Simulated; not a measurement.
**Ga2Os, a database entry at a rescaled volume**

```xyz
6
Lattice="0.0000 4.7388 0.0000 0.0000 -2.3694 4.3724 4.1199 2.3694 0.0000" Properties=species:S:1:pos:R:3 pbc="T T T"
Os    0.0000    0.0000    0.0000
Os    2.0600    1.1847    2.1862
Ga    2.7191    4.7388    0.0000
Ga    1.4008    2.3694    0.0000
Ga    3.4607    3.5541    2.1862
Ga    0.6592    3.5541    2.1862
```

Single point with PBE, no spin polarisation. Cutoff 420 eV, PAW datasets, 7×7×7 Γ-centred k mesh, fermi-dirac filling (width 0.1 eV).

**Electronic structure.** The gap is 0.63 eV, indirect (the least direct gap found is 0.96 eV).
**Charges.** Bader charges in e: Ga +0.42, Os -0.83. In the mean Ga gives up most and Os takes most.
**Stress.** The pressure is 4.5 GPa (compression positive), so with the atoms held at these fractions the cell would first expand.
**Forces.** The largest is on Ga6 (and as large on other atoms): 0.20 eV/Å, components (0.20, 0.00, 0.00). It makes 105° with the line to a nearest neighbour, Os1 at 2.57 Å.

Origin: a database entry at a rescaled volume. Caveats: no spin-orbit coupling, which can shift this gap by tenths of an eV.

Cost: the run behind this (6 atoms in its input) took 62 s on one thread (processor not recorded). The program was a development build.
